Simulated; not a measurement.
ZrO2:

```
CELL_PARAMETERS angstrom
0.00000 2.54507 2.54507
2.54507 0.00000 2.54507
2.54507 2.54507 0.00000
ATOMIC_POSITIONS crystal
Zr 0.00000 0.00000 0.00000
O 0.75000 0.75000 0.75000
O 0.25000 0.25000 0.25000
```

Measurements of this composition are mostly on another form, of space group No. 14.

| Item | Value |
| --- | --- |
| Program | unnamed code |
| Task | relaxation of cell and atoms |
| Functional | RPBE |
| Dispersion | D3(BJ) |
| Potentials or basis | built-in PAW |
| Cutoff | 420 eV (not typed: the program's choice for these potentials) |
| k mesh | 9 × 9 × 9 |
| Occupations | fermi-dirac, width 0.05 eV |
| Spin | no spin polarisation |

At the start: volume 10.99 Å³/atom.

How do energy, volume and symmetry change on relaxing?

It ends after 7 steps and the volume is 10.29 Å³/atom (-6.4 %); space group Fm-3m (No. 225, to 0.05 Å).

Step by step:
| step | energy change (eV) | largest force (eV/Å) | volume (Å³) |
| --- | --- | --- | --- |
| 1 | 0.0000 | 0.0000 | 32.97 |
| 2 | -0.1155 | 0.0000 | 30.52 |
| 3 | -0.1181 | 0.0000 | 30.94 |
| 4 | -0.1184 | 0.0000 | 30.90 |
| 5 | -0.1127 | 0.0000 | 30.90 |
| 6 | -0.1129 | 0.0000 | 30.86 |
| 7 | -0.1127 | 0.0000 | 30.86 |

Final structure:
```yaml
crystal:
  lattice:
    - [0.00000, 2.48967, 2.48967]
    - [2.48967, 0.00000, 2.48967]
    - [2.48967, 2.48967, 0.00000]
  atoms:
    - { symbol: Zr, position: [0.00000, 0.00000, 0.00000] }
    - { symbol: O, position: [0.75000, 0.75000, 0.75000] }
    - { symbol: O, position: [0.25000, 0.25000, 0.25000] }
```

Caveat: the plane-wave basis is chosen anew once the cell has moved, so the energies of steps on either side of that aren't comparable; the pressure holds a Pulay correction of +0.7 GPa for the finite cutoff; the PAW data sets come from PBE, with cores solved anew for the run's functional, which leaves a small shift of forces and pressure.

Cost: the RPBE+D3(BJ) cell relaxation behind this (3 atoms in its input) took 4.5 s of wall time on 2 threads of Arm Neoverse V1, with a peak memory of 0.31 GiB. Command: `dft run input.yaml --threads 2 --pin off --max-ram 5632MiB --backend cpu --events-out ev --progress --plain --runs-dir out`. The host was shared with other jobs. The program was a development build.
